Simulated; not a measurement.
## Co3W at several levels of theory

Method: DFT HSE06, scalar-relativistic, plane waves, PAW. The atoms stay where they are, in a cell that isn't relaxed at these levels; pressure is positive in compression. Site moments are spin moments in atom-centred spheres that scale with the neighbour distance. Spin–orbit coupling is left out, which matters for the gaps of heavy elements.

```
Co W
1.0
     3.56687    0.00000    0.00000
     0.00000    3.56687    0.00000
     0.00000    0.00000    3.56687
Co W
3 1
Direct
  0.50000 0.50000 0.00000
  0.50000 0.00000 0.50000
  0.00000 0.50000 0.50000
  0.00000 0.00000 0.00000
```

- plane-wave cutoff: 420 eV
- Γ-centred k-mesh: 6×6×6
- occupation rule: Gaussian smearing, 0.1 eV
- list of starting moments (μB, in atom order): -0.32 -0.32 -0.32 0
- check for lower electronic states after the SCF: asked for but not made

| fraction of exact exchange | gap on mesh (eV) | P (GPa) | site moments (μB) |
| --- | --- | --- | --- |
| 0.05 | metal | 4.7 | Co -0.44 (×3), W +0.16 |
| 0.15 | metal | 1.5 | Co -0.59 (×3), W +0.27 |
| 0.25 | metal | 0.5 | Co -0.73 (×3), W +0.46 |

Cost: 3 runs of about 16 core-minutes in all, on Intel Xeon Platinum 8259CL (Skylake/Cascade Lake) (shared hosts).